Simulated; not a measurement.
## Ti3PbO7: Electric field gradients

The cell is a computed structure from the Materials Project (it need not be an observed phase) whose atoms were relaxed with PBE, the cell held.

Space group P2_1/m (No. 11); a = 6.6095, b = 3.8152, c = 10.7613 Å, β = 98.14°.

```csv
site,Wyckoff,site symmetry,x,y,z
Ti1,2e,m,0.5521,0.7500,0.8990
Ti3,2e,m,0.6939,0.7500,0.5652
Ti5,2e,m,0.2542,0.7500,0.6558
Pb,2e,m,0.0060,0.7500,0.1520
O9,2e,m,0.4742,0.7500,0.0740
O11,2e,m,0.7454,0.7500,0.3824
O13,2e,m,0.3552,0.7500,0.4781
O15,2e,m,0.8328,0.7500,0.9433
O17,2e,m,0.9549,0.7500,0.6299
O19,2e,m,0.5664,0.7500,0.7145
O21,2e,m,0.2495,0.7500,0.8244
```

One atom of each set is listed.

Computed with an electronic-structure code: DFT, PBE, plane waves and PAW (field gradients read without the response of the frozen cores, which leaves them typically 4 to 6 % off), scalar-relativistic, 420 eV cutoff, Γ-centred 4×6×2 k-points, Fermi–Dirac smearing 0.02 eV.

V_zz is the principal component of the electric field gradient with the largest magnitude, η = (V_xx − V_yy)/V_zz and C_Q = eQV_zz/h.

⁴⁷Ti: I = 5/2, Q = 302.0 mb; ¹⁷O: I = 5/2, Q = -25.58 mb. Q values from Pyykkö, Mol. Phys. 116, 1328 (2018).

```tsv
site	atoms	first shell	V_xx, V_yy, V_zz (10²¹ V/m²)	η	C_Q (MHz)
Ti1	2	6 O at 1.85–2.05 Å	-0.16, -3.47, 3.63	0.91	26.5
Ti3	2	5 O at 1.77–2.04 Å; also 1 O at 2.30 Å	0.31, 1.39, -1.70	0.63	-12.4
Ti5	2	6 O at 1.82–2.11 Å	-0.74, -2.27, 3.01	0.51	22.0
Pb	2	5 O at 2.37–2.58 Å	-2.68, -10.08, 12.76	0.58	–
O9	2	3 Ti at 1.94–2.02 Å; also 1 Pb at 3.32 Å	1.04, 2.03, -3.07	0.32	1.90
O11	2	3 Ti at 1.95–2.04 Å; also 1 Pb at 3.21 Å	0.27, 2.45, -2.72	0.80	1.68
O13	2	4 Ti at 1.98–2.30 Å	-0.93, -1.21, 2.14	0.13	-1.33
O15	2	1 Ti at 1.85 Å, 3 Pb at 2.37–2.48 Å	-0.39, -1.72, 2.11	0.63	-1.31
O17	2	2 Ti at 1.77–1.96 Å, angle 165°; also 2 Pb at 3.01 Å	-0.23, -0.56, 0.79	0.41	-0.489
O19	2	3 Ti at 1.92–2.07 Å	-0.45, -0.83, 1.27	0.30	-0.788
O21	2	2 Ti at 1.82–2.05 Å, angle 104°; also 2 Pb at 2.58 Å	0.99, 1.26, -2.25	0.12	1.39
```

At O9 V_zz stands upright on the plane through its three neighbours (within 5°). At O17 V_zz points along the line of its two bonds (within 8°). At O19 V_zz points along its shortest bond, to Ti (within 12°).

Pb has no stable isotope with a ground-state quadrupole moment in the table, so no C_Q is given.

Spin–orbit coupling is left out, which by the program's warning shifts gradients at and beside heavy atoms such as Pb by some per cent, and by up to a factor of two.

Time and hardware: the run behind this (22 atoms in its input) needed 2.1 min on one thread of Intel Xeon 6975P-C (Granite Rapids), with a peak memory of 1 GiB. Command: `dft run input.yaml --threads 1 --pin off --max-ram 3072MiB --backend cpu --events-out ev --progress --plain --runs-dir out`. The host was shared, so the time is rough. The program was a development build.
